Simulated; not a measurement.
# PbSe (Clausthalite) (Fm-3m): further runs

The runs below take PbSe (Clausthalite) through single point, equation of state, with RPBE.

All numbers are computed with an electronic-structure code; they aren't measurements. Logs are shortened: lines on timing, memory, paths and dates and some standing lists are left out, and cuts for length are marked.

### 1 Starting point

It takes space group Fm-3m (No. 225, cubic). The conventional cell has a = 6.121 Å, b = 6.121 Å, c = 6.121 Å, α = 90.00°, β = 90.00°, γ = 90.00°. Pb (site symmetry m-3m) has 6 Se at 3.06 Å as nearest neighbours. Around Se (site symmetry m-3m) lie 6 Pb at 3.06 Å.

### 2 Single point, RPBE, 26.95 Å³/atom (volume scaled by 0.94)

input.yaml

```yaml
crystal:
  lattice:
    - [0.0, 2.9981702236, 2.9981702236]
    - [2.9981702236, 0.0, 2.9981702236]
    - [2.9981702236, 2.9981702236, 0.0]
  atoms:
    - { symbol: Pb, position: [0.0, 0.0, 0.0] }
    - { symbol: Se, position: [0.5, 0.5, 0.5] }
hamiltonian:
  xc: rpbe
  pseudopotentials: { kind: paw }
kpoints:
  mp_grid: { grid: [8, 8, 8] }
scf:
  occupations: { method: fermi_dirac, width: 0.05 }
output:
  forces: true
  stress: true
  eigenvalues: true
```

Potentials or basis: built-in PAW.

The run is started by

```
> dft run input.yaml --threads 2 --pin off --max-ram 5120MiB --backend cpu --events-out ev --progress --plain --runs-dir out
```

The program printed:

```text
Warning: RAYON_NUM_THREADS=2 ignored (pool sized by the plan → 2); use --threads N
Engine: dft, aarch64-unknown-linux-gnu
Pseudopotentials: kind: paw
Pseudopotential: Pb, paw, valence charge 14, recommended cutoff 420 eV (normal), Pb.paw
Pseudopotential: Se, paw, valence charge 16, recommended cutoff 420 eV (normal), Se.paw
Functional definition: RPBE
  parameter kappa = 0.804
  parameter beta = 0.06672455060314922
  exchange = rpbe_x(kappa = kappa, mu = beta*pi^2/3)
  correlation = pbe_c(beta = beta)
Crystal: 2 atoms, lattice volume = 53.901 Å³
Basis set: ecut = 420 eV, 1067 PW (Γ), exchange–correlation on 60×60×60 points (8 copies of the dense FFT grid, shifted against one another)
Bands: 19, of which v1, the nominal top of the filled ones, is band 15 counted from 1 (14 counted from 0)
Symmetry: 48 space group operations
Space group: Fm-3m (ITA 225), of the structure as read, at distance tolerance 3.8e-5 Å
k-points: 29 of 512
Non-local potential: Pb, projectors of the file, l = 0: 2, l = 1: 2, l = 2: 2, l = 3: 2
Non-local potential: Se, projectors of the file, l = 0: 2, l = 1: 2, l = 2: 3, l = 3: 1
PAW form: soft (Blöchl's): semilocal exchange-correlation on the pseudo side does not see the compensation charge
PAW frozen core: Pb, regenerated for the run's functional, and the local potential with it (the file was generated under x = pbe(κ = 0.804, μ = 0.2195149727645171), c = pbe(β = 0.06672455060314922))
PAW frozen core: Se, regenerated for the run's functional, and the local potential with it (the file was generated under x = pbe(κ = 0.804, μ = 0.2195149727645171), c = pbe(β = 0.06672455060314922))
PAW one-centre angular grid: Pb, 590 points (default); XC on 64 Gauss nodes
PAW one-centre angular grid: Se, 590 points (default); XC on 64 Gauss nodes
Initial density: superposition of atomic densities (neutral atoms: chi_scale 0, normalization atom), corrected by the library's trained network
Initial wavefunctions: pseudopotential atomic-orbital guess
Functional: x = rpbe, c = pbe(β = 0.06672455060314922)
SCF iter   1: F=—  HF=-17397.746012 eV  |F-HF|=—  |Δ(HF+E_count)|=         —  Δρ=2.37e-3  dr2=2.89e-3  ethr=1.77e-3  ⟨swp⟩=6.0  Hψ=2702  notcnv=0
preconditioner: auto → none  [insulator: Δε(μ)=0.143 eV  Ē_g=15.623 eV  σ=0.050 eV  W_gap=0.61  n_scr=14 (ndim 8)  ℏωp=22.6 eV  f_vac=0.015  D(μ)=0.10/eV (n_scr^D=0)  ε∞_Penn≈3.1]
SCF iter   2: F=—  HF=-17397.744514 eV  |F-HF|=—  |Δ(HF+E_count)|=   1.50e-3  Δρ=8.85e-4  dr2=2.36e-4  ethr=9.63e-6  ⟨swp⟩=2.0  Hψ=1241  notcnv=0
SCF iter   3: F=—  HF=-17397.744607 eV  |F-HF|=—  |Δ(HF+E_count)|=   9.32e-5  Δρ=4.01e-4  dr2=5.90e-5  ethr=7.85e-7  ⟨swp⟩=2.0  Hψ=825  notcnv=0
SCF iter   4: F=—  HF=-17397.744651 eV  |F-HF|=—  |Δ(HF+E_count)|=   4.30e-5  Δρ=1.08e-4  dr2=1.05e-5  ethr=1.97e-7  ⟨swp⟩=2.0  Hψ=697  notcnv=0
SCF iter   5: F=—  HF=-17397.744647 eV  |F-HF|=—  |Δ(HF+E_count)|=   3.50e-6  Δρ=2.01e-5  dr2=2.40e-7  ethr=3.50e-8  ⟨swp⟩=2.6  Hψ=900  notcnv=0
SCF iter   6: F=-17397.744647 eV  HF=-17397.744647 eV  |F-HF|=1.42e-8  |Δ(HF+E_count)|=   1.18e-7  Δρ=5.57e-6  dr2=1.21e-8  ethr=3.33e-10  ⟨swp⟩=5.4  Hψ=2519  notcnv=0
SCF 1 converged in 6 iterations: F = -17397.744647 eV  dr2 = 1.21e-8
SCF converged after 6 iterations
Free energy (F): -17397.744647 eV
Harris-Foulkes:  -17397.744647 eV  (|F-HF|=1.42e-8)
Internal energy: -17397.743863 eV  (E = F + TS)
E sigma→0 (E₀):  -17397.744255 eV
Entropy (-TS):   -0.000785 eV (-0.392 meV/atom)
Fermi energy:    10.337830 eV
--- Per-component energies (eV) ---
  E_band       = -397.109170
  E_kinetic    = 408.139415
  E_local      = -3426.434825  (includes V_loc(G=0)·N_el)
  E_nonlocal   = -247.843561
  E_hartree    = 1605.553855
  E_xc         = -327.256300
  E_vxc        = -232.404336  (∫ρ·V_xc dr)
  E_paw        = -12335.236192  (= ΣΔE_a)
  E_vpaw       = -109.672222  (= ΣTr[D̂ρ^β])
  E_aug_tail   = -0.000594  (compensation charges beyond the density's cutoff)
  E_ewald      = -3074.469137
  E_core_change = -0.196523  (= ΣΔE_core)
  E_smearing   = -0.000785  (= −TS)
  E_closure    = 0.000000  (closes the sum)
  Σ components = -17397.744647   (vs F -17397.744647, Δ=0.00e0)
--- Forces (eV/Å), atoms counted from 1 ---
  atom   1  Pb    -0.00000000     0.00000000     0.00000000
  atom   2  Se     0.00000000    -0.00000000     0.00000000
  max |Σ_I F_I| component: 2.00e-29 eV/Å
--- Stress (GPa, compression-positive) ---
        8.365819      -0.000000       0.000000
       -0.000000       8.365819       0.000000
       -0.000000      -0.000000       8.365819
  P = ⅓ Tr σ = 8.3658 GPa (83.658 kbar)
--- Band table (eV; the first three rows and the last of 29) ---
  k-point 0: bands = ["-37.2526", "-37.2526", "-37.2498", "-37.2498", "-37.2498", "-6.8289", "-6.8289", "-6.8289", "-6.8246", "-6.8246", "-3.9324", "4.0515", "8.0081", "8.0081", "8.0081", "15.0905", "15.0905", "15.0905", "16.6034"]
  k-point 1: bands = ["-37.2525", "-37.2525", "-37.2498", "-37.2498", "-37.2498", "-6.8304", "-6.8304", "-6.8283", "-6.8218", "-6.8218", "-3.8007", "3.5484", "8.0540", "8.0540", "8.3789", "13.9407", "14.3213", "14.3213", "16.4754"]
  k-point 2: bands = ["-37.2525", "-37.2525", "-37.2498", "-37.2498", "-37.2498", "-6.8418", "-6.8418", "-6.8272", "-6.8075", "-6.8075", "-3.4360", "2.4972", "8.1876", "8.1876", "9.0649", "12.3897", "13.0962", "13.0962", "16.7123"]
  k-point 28: bands = ["-37.2526", "-37.2525", "-37.2497", "-37.2497", "-37.2496", "-6.9509", "-6.8267", "-6.8137", "-6.8137", "-6.7727", "-2.2158", "1.9654", "5.4952", "5.4952", "9.2729", "12.0828", "15.2087", "15.2087", "18.1134"]
```

It took 1 s on 2 threads of Arm Neoverse V1, shared host; peak memory 0.33 GiB.

Results:

| Item | Value |
| --- | --- |
| Free energy | -17397.7446 eV |
| Pressure | 8.4 GPa |
| Band gap on the k mesh | 0.14 eV, direct |

Caveat: spin-orbit coupling is left out, which as a rule narrows the gap of such compounds by several tenths of an eV; the PAW data sets come from PBE, with cores solved anew for the run's functional, which leaves a small shift of forces and pressure.

### 3 Single point, RPBE, 27.52 Å³/atom (volume scaled by 0.96)

input.yaml, as its differences from that of step 2:

```diff
@@ -2,5 +2,5 @@
   lattice:
-    - [0.0, 2.9981702236, 2.9981702236]
-    - [2.9981702236, 0.0, 2.9981702236]
-    - [2.9981702236, 2.9981702236, 0.0]
+    - [0.0, 3.0192847941, 3.0192847941]
+    - [3.0192847941, 0.0, 3.0192847941]
+    - [3.0192847941, 3.0192847941, 0.0]
   atoms:
@@ -19 +19,5 @@
   eigenvalues: true
+  write_density: true
+  write_potential: true
+  elf: true
+  volumetric_format: npy
```

Potentials or basis: built-in PAW.

The run is started by

```
> dft run input.yaml --threads 2 --pin off --max-ram 5120MiB --backend cpu --events-out ev --progress --plain --runs-dir out
```

Run time: 1.4 s. Hardware: 2 threads of Arm Neoverse V1, shared host; peak memory 0.33 GiB.

The run converged. Its results:

```
Free energy            : -17397.7990 eV
Pressure               : 6.8 GPa
Band gap on the k mesh : 0.22 eV, direct
```

Caveat: spin-orbit coupling is left out, which as a rule narrows the gap of such compounds by several tenths of an eV; the PAW data sets come from PBE, with cores solved anew for the run's functional, which leaves a small shift of forces and pressure.

### 4 Single point, RPBE, 28.10 Å³/atom (volume scaled by 0.98)

input.yaml

```yaml
crystal:
  lattice:
    - [0.0, 3.0401081059, 3.0401081059]
    - [3.0401081059, 0.0, 3.0401081059]
    - [3.0401081059, 3.0401081059, 0.0]
  atoms:
    - { symbol: Pb, position: [0.0, 0.0, 0.0] }
    - { symbol: Se, position: [0.5, 0.5, 0.5] }
hamiltonian:
  xc: rpbe
  pseudopotentials: { kind: paw }
kpoints:
  mp_grid: { grid: [8, 8, 8] }
scf:
  occupations: { method: fermi_dirac, width: 0.05 }
output:
  forces: true
  stress: true
  eigenvalues: true
```

The run is started by

```
> dft run input.yaml --threads 2 --pin off --max-ram 5120MiB --backend cpu --events-out ev --progress --plain --runs-dir out
```

Wall time 1.1 s (2 threads of Arm Neoverse V1, shared host); peak memory 0.33 GiB.

It converged, with:

```
Free energy            : -17397.8430 eV
Pressure               : 5.5 GPa
Band gap on the k mesh : 0.30 eV, direct
```

Caveat: spin-orbit coupling is left out, which as a rule narrows the gap of such compounds by several tenths of an eV; the PAW data sets come from PBE, with cores solved anew for the run's functional, which leaves a small shift of forces and pressure.

### 5 Single point, RPBE, 28.67 Å³/atom

input.yaml, as its differences from that of step 4:

```diff
@@ -2,5 +2,5 @@
   lattice:
-    - [0.0, 3.0401081059, 3.0401081059]
-    - [3.0401081059, 0.0, 3.0401081059]
-    - [3.0401081059, 3.0401081059, 0.0]
+    - [0.0, 3.06065, 3.06065]
+    - [3.06065, 0.0, 3.06065]
+    - [3.06065, 3.06065, 0.0]
   atoms:
```

The run is started by

```
> dft run input.yaml --threads 2 --pin off --max-ram 5120MiB --backend cpu --events-out ev --progress --plain --runs-dir out
```

It took 1.1 s on 2 threads of Arm Neoverse V1, shared host; peak memory 0.33 GiB.

The run converged. Its results:

* Free energy: -17397.8777 eV
* Pressure: 4.2 GPa
* Band gap on the k mesh: 0.37 eV, direct

Caveat: spin-orbit coupling is left out, which as a rule narrows the gap of such compounds by several tenths of an eV; the PAW data sets come from PBE, with cores solved anew for the run's functional, which leaves a small shift of forces and pressure.

### 6 Single point, RPBE, 29.24 Å³/atom (volume scaled by 1.02)

input.yaml, as its differences from that of step 5:

```diff
@@ -2,5 +2,5 @@
   lattice:
-    - [0.0, 3.06065, 3.06065]
-    - [3.06065, 0.0, 3.06065]
-    - [3.06065, 3.06065, 0.0]
+    - [0.0, 3.080919796, 3.080919796]
+    - [3.080919796, 0.0, 3.080919796]
+    - [3.080919796, 3.080919796, 0.0]
   atoms:
```

Potentials or basis: built-in PAW.

The run is started by

```
> dft run input.yaml --threads 2 --pin off --max-ram 5120MiB --backend cpu --events-out ev --progress --plain --runs-dir out
```

Wall time 1.1 s (2 threads of Arm Neoverse V1, shared host); peak memory 0.33 GiB.

The run converged. Its results:

```
Free energy            : -17397.9038 eV
Pressure               : 3.1 GPa
Band gap on the k mesh : 0.44 eV, direct
```

Caveat: spin-orbit coupling is left out, which as a rule narrows the gap of such compounds by several tenths of an eV; the PAW data sets come from PBE, with cores solved anew for the run's functional, which leaves a small shift of forces and pressure.

### 7 Single point, RPBE, 29.82 Å³/atom (volume scaled by 1.04)

input.yaml, as its differences from that of step 6:

```diff
@@ -2,5 +2,5 @@
   lattice:
-    - [0.0, 3.080919796, 3.080919796]
-    - [3.080919796, 0.0, 3.080919796]
-    - [3.080919796, 3.080919796, 0.0]
+    - [0.0, 3.1009263293, 3.1009263293]
+    - [3.1009263293, 0.0, 3.1009263293]
+    - [3.1009263293, 3.1009263293, 0.0]
   atoms:
```

The run is started by

```
> dft run input.yaml --threads 2 --pin off --max-ram 5120MiB --backend cpu --events-out ev --progress --plain --runs-dir out
```

Run time: 1.1 s. Hardware: 2 threads of Arm Neoverse V1, shared host; peak memory 0.34 GiB.

The run converged. Its results:

| Quantity | Value |
| --- | --- |
| Free energy | -17397.9223 eV |
| Pressure | 2.1 GPa |
| Band gap on the k mesh | 0.50 eV, direct |

Caveat: spin-orbit coupling is left out, which as a rule narrows the gap of such compounds by several tenths of an eV; the PAW data sets come from PBE, with cores solved anew for the run's functional, which leaves a small shift of forces and pressure.

### 8 Single point, RPBE, 30.39 Å³/atom (volume scaled by 1.06)

input.yaml, as its differences from that of step 7:

```diff
@@ -2,5 +2,5 @@
   lattice:
-    - [0.0, 3.1009263293, 3.1009263293]
-    - [3.1009263293, 0.0, 3.1009263293]
-    - [3.1009263293, 3.1009263293, 0.0]
+    - [0.0, 3.1206779849, 3.1206779849]
+    - [3.1206779849, 0.0, 3.1206779849]
+    - [3.1206779849, 3.1206779849, 0.0]
   atoms:
@@ -19 +19,5 @@
   eigenvalues: true
+  write_density: true
+  write_potential: true
+  elf: true
+  volumetric_format: npy
```

The run is started by

```
> dft run input.yaml --threads 2 --pin off --max-ram 5120MiB --backend cpu --events-out ev --progress --plain --runs-dir out
```

It took 1.6 s on 2 threads of Arm Neoverse V1, shared host; peak memory 0.34 GiB.

It converged, with:

- Free energy: -17397.9338 eV
- Pressure: 1.2 GPa
- Band gap on the k mesh: 0.55 eV, direct

Caveat: spin-orbit coupling is left out, which as a rule narrows the gap of such compounds by several tenths of an eV; the PAW data sets come from PBE, with cores solved anew for the run's functional, which leaves a small shift of forces and pressure.

### 9 Equation of state, RPBE

Potentials or basis: built-in PAW.

No new run: the results of the series are fitted here.

Results:

```
Equilibrium volume : 31.19 Å³/atom (rough: see the caveat)
Bulk modulus       : 42 GPa (rough)
```

Energy against volume, from the lowest point:
```tsv
volume (Å³/atom)	energy (meV/atom)
26.951	94.56
27.524	67.38
28.097	45.36
28.671	28.04
29.244	14.98
29.818	5.75
30.391	0.00
```

Caveat: the potentials were made for another functional, which shifts forces and pressure; the minimum lies near or beyond the end of the volumes run. Spin-orbit coupling is left out, which matters for the levels of Pb.
